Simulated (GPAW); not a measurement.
Runs of GPAW 26.7.0 on CrN. It takes space group P4/nmm (No. 129, tetragonal). Conventional cell: a = 2.932 Å, b = 2.932 Å, c = 4.135 Å, α = 90.00°, β = 90.00°, γ = 90.00°. Cr (site symmetry 4mm) is surrounded by 6 N at 2.05 to 2.09 Å. N (site symmetry 4mm) is surrounded by 6 Cr at 2.05 to 2.09 Å. The cell is a database's computed one.

```csv
task,level,potentials or basis,k mesh,cutoff (eV),maxiter,band path,band points,convergence,mesh quality,gap on the mesh (eV),pressure (GPa),moment (μB),largest force (eV/Å)
band structure,LDA,"the program's PAW data sets (release 1.2.1) made for this functional, pw",6 × 6 × 4,800,150,"GXMGZRAZ,XR,MA",60,-,coarse,-,-27.8,3.64,0.45
single point,PBEsol,"PAW data sets generated in the run's folder for this functional, pw",7 × 7 × 5,600,120,-,-,default,not flagged,none,-18.5,4.46,0.28
single point,PBEsol,"PAW data sets generated in the run's folder for this functional, pw",9 × 9 × 7,800,150,-,-,-,not flagged,none,(b),4.46,(a)
band structure,PBEsol,"PAW data sets generated in the run's folder for this functional, pw",6 × 6 × 4,800,150,"GXMGZRAZ,XR,MA",60,-,coarse,-,(c),4.43,0.24
```

Alike in all rows: spin collinear, ferromagnetic start; cell as given; smearing fermi-dirac 0.05 eV.

Q: Fill in the values left out.

A: (a) 0.27; (b) -11.0; (c) -11.5.

Caveats: some runs use coarse meshes; only a ferromagnetic start was run, and an antiferromagnetic order may lie lower in energy; the cutoff is short for stress and forces, so pressures can be off by a GPa or more (some runs); so large a pressure means that the cell lies far from this level's equilibrium, or that cutoff or potentials fall short (some runs).

A gap of «none» marks a metal or a gap under the smearing width.

Wall-clock times with 4 atoms in the input: PBEsol single point (2 runs), 39 s to 1.7 min each; PBEsol band structure, 1.9 min; LDA band structure, 2.4 min. They ran on one thread of Arm Neoverse V2. The times give a sense of scale, and aren't a controlled comparison. The hosts were shared with other jobs.
